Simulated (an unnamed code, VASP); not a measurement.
## Mg3Sb in VASP and in the unnamed code

INCAR

```
ALGO = Normal
EDIFF = 1E-7
ENCUT = 520
GGA = PE
ISIF = 2
ISMEAR = -1
LASPH = True
LCHARG = False
LREAL = False
LWAVE = False
NBANDS = 14
NELM = 80
PREC = Accurate
SIGMA = 0.05
```

Contents of KPOINTS:

```
k-points
0
Gamma
  6 6 6
```

POSCAR

```
Mg3Sb
1.0
    0.0000000000      3.6508170000      3.6508170000
    3.6508170000      0.0000000000      3.6508170000
    3.6508170000      3.6508170000      0.0000000000
Sb Mg
1 3
Direct
    0.5000000000      0.5000000000      0.5000000000
    0.7500000000      0.7500000000      0.7500000000
    0.2500000000      0.2500000000      0.2500000000
    0.0000000000      0.0000000000      0.0000000000
```

Contents of input.yaml:

```yaml
crystal:
  lattice:
    - [0.0, 3.650817, 3.650817]
    - [3.650817, 0.0, 3.650817]
    - [3.650817, 3.650817, 0.0]
  atoms:
    - { symbol: Sb, position: [0.5, 0.5, 0.5] }
    - { symbol: Mg, position: [0.75, 0.75, 0.75] }
    - { symbol: Mg, position: [0.25, 0.25, 0.25] }
    - { symbol: Mg, position: [0.0, 0.0, 0.0] }
hamiltonian:
  xc: pbe
  pseudopotentials: { kind: paw }
kpoints:
  mp_grid: { grid: [6, 6, 6] }
scf:
  occupations: { method: fermi_dirac, width: 0.05 }
output:
  forces: true
  stress: true
  eigenvalues: true
```

The cell comes from a database or a generator and needn't be the stable form of this composition.

Alike in both runs: task single point; functional PBE; k mesh 6 × 6 × 6; occupations fermi-dirac, width 0.05 eV; no spin polarisation.

|  | VASP | unnamed code |
| --- | --- | --- |
| version | VASP 6.6.1 | unnamed code |
| potentials or method | VASP PAW PBE potentials, release 64 (Sb, Mg) | unnamed-code PAW |
| plane-wave cutoff (eV) | 520 | 420 |
| valence electrons in the cell | 11 | 45 |

```csv
,VASP,unnamed code,unnamed code less VASP
gap on the k mesh at the Fermi level (eV),none,none,-
pressure (GPa),-0.2,-0.2,+0.06
```

A gap of «none» marks a metal or a gap that the smearing closes. The two sets of potentials don't hold the same shells in valence.

The runs have no spin-orbit coupling, so splittings on Sb are missing.

How long it took:

|  | VASP | unnamed code |
| --- | --- | --- |
| wall time | not given | 1.2 s |
| run on | 1 core | 2 threads |
| processor | Intel Xeon 6975P-C (Granite Rapids) | Arm Neoverse V1 |
| launch command | `mpirun -np 1 vasp_std > vasp.out` | `dft run input.yaml --threads 2 --pin off --max-ram 5120MiB --backend cpu --events-out ev --progress --plain --runs-dir out` |

Each time is that of a single run on a host shared with other jobs, which can slow it. A time includes anything else that the run computed. The unnamed code was a development build.
